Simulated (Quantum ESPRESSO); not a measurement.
Au, 2 atoms in the cell. The structure is orthorhombic, space group Cmcm (No. 63). Conventional cell: a = 2.823 Å, b = 5.112 Å, c = 4.893 Å, α = 90.00°, β = 90.00°, γ = 90.00°. Au (site symmetry m2m) is surrounded by 12 Au at 2.82 to 2.97 Å. This isn't the form of Au at room conditions, which is fcc.

| Property | Result |
| --- | --- |
| Program | Quantum ESPRESSO 7.5 |
| Task | phonons and electron-phonon coupling |
| Functional | PBE |
| Potentials or basis | GBRV 1.5 PBE |
| Cutoff | 612 eV |
| Density cutoff | 4898 eV |
| k mesh | 6 × 6 × 4 |
| Occupations | methfessel-paxton, width 0.272 eV |
| Spin | no spin polarisation |
| Mixing beta | 0.5 |
| Most SCF iterations | 120 |
| SCF threshold | 4e-10 Ry |
| q mesh | 3 × 3 × 2 |

Potentials or basis: GBRV 1.5 PBE.

The run is started by

```console
$ OMP_NUM_THREADS=1 mpirun -n 4 pw.x -nk 2 -in pw.in > pw.out
$ OMP_NUM_THREADS=1 mpirun -n 4 pw.x -nk 2 -in relax.in > relax.out
$ OMP_NUM_THREADS=1 mpirun -n 4 pw.x -nk 2 -in scf2.in > scf2.out
$ OMP_NUM_THREADS=1 mpirun -n 4 pw.x -nk 4 -in dense.in > dense.out
$ OMP_NUM_THREADS=1 mpirun -n 4 pw.x -nk 2 -in scf3.in > scf3.out
$ OMP_NUM_THREADS=1 mpirun -n 4 ph.x -nk 2 -in ph.in > ph.out
$ OMP_NUM_THREADS=1 mpirun -n 1 q2r.x -in q2r.in > q2r.out
$ OMP_NUM_THREADS=1 mpirun -n 1 matdyn.x -in matdyn.in > matdyn.out
$ OMP_NUM_THREADS=1 mpirun -n 1 matdyn.x -in matdyn_dos.in > matdyn_dos.out
$ OMP_NUM_THREADS=1 mpirun -n 1 matdyn.x -in matdyn_a2f.in > matdyn_a2f.out
$ OMP_NUM_THREADS=1 mpirun -n 1 matdyn.x -in matdyn_mesh.in > matdyn_mesh.out
```

Hardware: 4 MPI ranks on Arm Neoverse V2 (shared host).

Question: How long does it take, and how much memory?

Answer: Run time: 26 min on 4 MPI ranks on Arm Neoverse V2 (shared host), peak memory 0.88 GiB a rank. Counts: scf iterations 196, k pools 2, bands 18, ion steps 20, k points 39, g dense 27523.
